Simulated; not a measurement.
**YTe in the rocksalt structure**

**What was measured.** A cell as deposited of cubic YTe (space group Fm-3m), temperature not stated, from the Crystallography Open Database (1963), has a = 6.114 Å and 28.57 Å³/atom.

Method: PBE, scalar-relativistic; no spin polarisation; PAW, 420 eV, 10×10×10 k-mesh, Gaussian smearing of 0.05 eV. The datasets are the program's generated set soft_2.

Space group Fm-3m (No. 225). a = 6.168 Å, b = 6.168 Å, c = 6.168 Å, α = 90.00°, β = 90.00°, γ = 90.00°
| atom | site | symmetry | x | y | z |
| --- | --- | --- | --- | --- | --- |
| Y | 4b | m-3m | 0.5000 | 0.0000 | 0.0000 |
| Te | 4a | m-3m | 0.0000 | 0.0000 | 0.0000 |

The start was a prototype's sites filled with these elements; the Crystallography Open Database holds the compound in this structure.

The cell above was scaled in volume, its shape and atoms being fixed by the lattice's symmetry. Energies are counted from the cell above.

Cell and atoms are those of this level's equilibrium.

```tsv
V (Å³/atom)	ΔE (meV/atom)	P from the stress (GPa)
27.715	18.93	3.96
28.155	9.72	2.76
28.741	2.33	1.31
29.328	0.00	0.00
29.914	2.22	-1.18
30.501	8.52	-2.23
31.381	24.71	-3.61
32.261	47.92	-4.79
```

Problem. Do the energies and the pressures agree? Compare −ΔE/ΔV between neighbouring points (1 meV/Å³ = 0.1602 GPa) with the mean of their pressures.

Solution. 
```json
{"interval (Å³/atom)": "27.71 to 28.15", "−ΔE/ΔV (GPa)": "3.4", "mean P (GPa)": "3.4"}
{"interval (Å³/atom)": "28.15 to 28.74", "−ΔE/ΔV (GPa)": "2.0", "mean P (GPa)": "2.0"}
{"interval (Å³/atom)": "28.74 to 29.33", "−ΔE/ΔV (GPa)": "0.6", "mean P (GPa)": "0.7"}
{"interval (Å³/atom)": "29.33 to 29.91", "−ΔE/ΔV (GPa)": "-0.6", "mean P (GPa)": "-0.6"}
{"interval (Å³/atom)": "29.91 to 30.50", "−ΔE/ΔV (GPa)": "-1.7", "mean P (GPa)": "-1.7"}
{"interval (Å³/atom)": "30.50 to 31.38", "−ΔE/ΔV (GPa)": "-2.9", "mean P (GPa)": "-2.9"}
{"interval (Å³/atom)": "31.38 to 32.26", "−ΔE/ΔV (GPa)": "-4.2", "mean P (GPa)": "-4.2"}
```
They differ by 0.03 GPa at most.

Problem. What do the two routes give for V0, B0 and B0′?

Solution. A third-order Birch–Murnaghan fit of the energies: V0 = 29.32 Å³/atom, B0 = 62 GPa, B0′ = 4.4. A polynomial of P in ln V, with B = −dP/d ln V at P = 0: V0 = 29.33 Å³/atom, B0 = 62 GPa, B0′ = 4.4.

B0·V0 = 62.0 GPa × 29.32 Å³ = 11.35 eV/atom sets the scale: near the minimum ΔE ≈ ½ B0 V0 x², with x = V/V0 − 1, and a pressure of 0.6 GPa squeezes the volume by about 1 %. At the ends of the curve: x = −5.5 % predicts 17.1 meV/atom and the run gives 18.9; x = +10.0 % predicts 56.9 meV/atom and the run gives 47.9. The curve is steeper than the parabola on the compressed side and flatter on the expanded side: the bulk modulus rises with pressure.

**Comparison.** The computed cell (6.168 Å, 29.33 Å³/atom) differs from the database's by +2.7 % in volume, about +0.9 % in length. PBE usually overestimates volumes by a few per cent.

No spin–orbit coupling, a notable omission for heavy elements. The cell is a metal with an odd number of electrons, and spin polarisation wasn't tried.

The energy and stress routes describe the same equation of state, so the equilibrium volume and the bulk modulus of 62 GPa are numerically well founded within this functional. That agreement tests internal consistency, not the accuracy of the functional itself.

The asymmetry of the curve reflects the bonding. Compression brings filled shells into overlap and Pauli repulsion climbs steeply, while expansion weakens both the electrostatic attraction and the Y 4d–Te 5p hybridisation, so the restoring force softens. In a formal picture, trivalent yttrium gives two electrons to telluride and keeps one in a mainly 4d conduction band, consistent with the metallic state.

The slightly large cell suggests mild underbinding, but the comparison isn't purely a test of the functional: thermal expansion would enlarge the measured cell relative to a static one, whereas vacancies, common in rocksalt chalcogenides of this kind, could shrink it. Uniform scaling of one structure doesn't show whether the rocksalt phase is stable against distortion, competing structures or decomposition.

Timing: 8 of the runs behind this (PBE single point; inputs of 2 atoms) took 1 to 7.7 s of wall time each (median 1.1 s), on 2 threads of Arm Neoverse V2. Launch command: `dft run input.yaml --threads 2 --pin off --max-ram 2662MiB --backend cpu --events-out ev --progress --plain --runs-dir out`. The hosts were shared, and the program was a development build.
